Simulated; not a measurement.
Input and command of a calculation (plane waves; scalar-relativistic PAW potentials unless the input names others):

```yaml
crystal:
  lattice:
    - [0.0, 2.7226619033, 2.6957048548]
    - [2.6687478063, 0.0, 2.6957048548]
    - [2.6687478063, 2.7226619033, 0.0]
  atoms:
    - { symbol: Si, position: [0.25, 0.25, 0.25] }
    - { symbol: Si, position: [0.75, 0.75, 0.75] }
    - { symbol: Ni, position: [0.0, 0.0, 0.0] }
basis:
  ecutwfc: 420
kpoints:
  mp_grid: { grid: [16, 16, 16] }
hamiltonian:
  xc: pbesol
scf:
  occupations: { method: fixed }
  max_iter: 75
output:
  forces: true
  eigenvalues: true
  stress: true
```

```bash
dft run input.yaml --threads 1 --pin off --max-ram 2560MiB --backend cpu --events-out ev --progress --plain --runs-dir out
```

Abridged log:
```
Basis set: ecut = 420 eV, 745 PW (Γ), exchange–correlation on 54×54×54 points (8 copies of the dense FFT grid, shifted against one another)
Bands: 17, of which v1, the nominal top of the filled ones, is band 13 counted from 1 (12 counted from 0)
Symmetry: 8 space group operations
k-points: 621 of 4096
SCF iter   1: F=—  HF=-7049.217596 eV  |F-HF|=—  |Δ(HF+E_count)|=         —  Δρ=3.62e-2  dr2=3.31e-1  ethr=1.77e-3  ⟨swp⟩=4.9  Hψ=48478  notcnv=0  defer=1181
SCF iter   2: F=—  HF=-7049.544066 eV  |F-HF|=—  |Δ(HF+E_count)|=   3.26e-1  Δρ=1.01e-1  dr2=2.80e0  ethr=1.27e-3  ⟨swp⟩=2.4  Hψ=25239  notcnv=0  defer=522  recentre
SCF iter   3: F=—  HF=-7049.180801 eV  |F-HF|=—  |Δ(HF+E_count)|=   3.63e-1  Δρ=4.59e-3  dr2=4.10e-3  ethr=1.27e-3  ⟨swp⟩=2.9  Hψ=24296  notcnv=0  defer=575
SCF iter   4: F=—  HF=-7049.180245 eV  |F-HF|=—  |Δ(HF+E_count)|=   5.57e-4  Δρ=9.15e-4  dr2=4.23e-4  ethr=1.58e-5  ⟨swp⟩=2.9  Hψ=20895  notcnv=0  defer=1242
SCF iter   5: F=—  HF=-7049.180177 eV  |F-HF|=—  |Δ(HF+E_count)|=   6.77e-5  Δρ=3.96e-4  dr2=6.91e-5  ethr=1.63e-6  ⟨swp⟩=1.0  Hψ=10557  notcnv=0  defer=561
SCF iter   6: F=—  HF=-7049.180167 eV  |F-HF|=—  |Δ(HF+E_count)|=   1.01e-5  Δρ=2.10e-5  dr2=7.38e-8  ethr=3.85e-10  ⟨swp⟩=6.2  Hψ=65425  notcnv=0
SCF iter   7: F=-7049.180167 eV  HF=-7049.180167 eV  |F-HF|=2.36e-10  |Δ(HF+E_count)|=   8.49e-9  Δρ=2.68e-6  dr2=1.42e-9  ethr=2.84e-10  ⟨swp⟩=3.0  Hψ=40051  notcnv=0
SCF 1 converged in 7 iterations: F = -7049.180167 eV  dr2 = 1.42e-9
SCF converged after 7 iterations
Free energy (F): -7049.180167 eV
Harris-Foulkes:  -7049.180167 eV  (|F-HF|=2.36e-10)
Internal energy: -7049.180167 eV  (E = F + TS)
E sigma→0 (E₀):  -7049.180167 eV
Fermi energy:    15.007943 eV
--- Forces (eV/Å), atoms counted from 1 ---
  atom   1  Si     0.00000000     0.00000000     0.00000000
  atom   2  Si     0.00000000     0.00000000     0.00000000
  atom   3  Ni     0.00000000     0.00000000     0.00000000
--- Stress (GPa, compression-positive) ---
       -0.258414       0.000000       0.000000
        0.000000      -1.940733       0.000000
        0.000000       0.000000      -1.115680
  P = ⅓ Tr σ = -1.1049 GPa (-11.049 kbar)
```

Question: What is wrong with this input?

Answer: The fault is fixed occupations on a metal: they fill the same number of bands at every k-point, while the true filling differs from point to point (scf.occupations: {"method": "gaussian", "width": 0.15} → {"method": "fixed"}, the first being the value of the sound run). Setting it back cures it. The run converged all the same, with an energy at zero smearing 44.63 meV/atom above the reference's, pressure -1.10 GPa, largest force 0.000 eV/Å, no gap on the mesh, so convergence alone doesn't show that an input is right. A reference run from the same start on usual settings converged with pressure -0.11 GPa, largest force 0.000 eV/Å, no gap on the mesh.

Time: 32 s on 1 thread of Intel(R) Xeon(R) Platinum 8259CL CPU @ 2.50GHz (Skylake/Cascade Lake) (shared host), peak memory 0.65 GiB.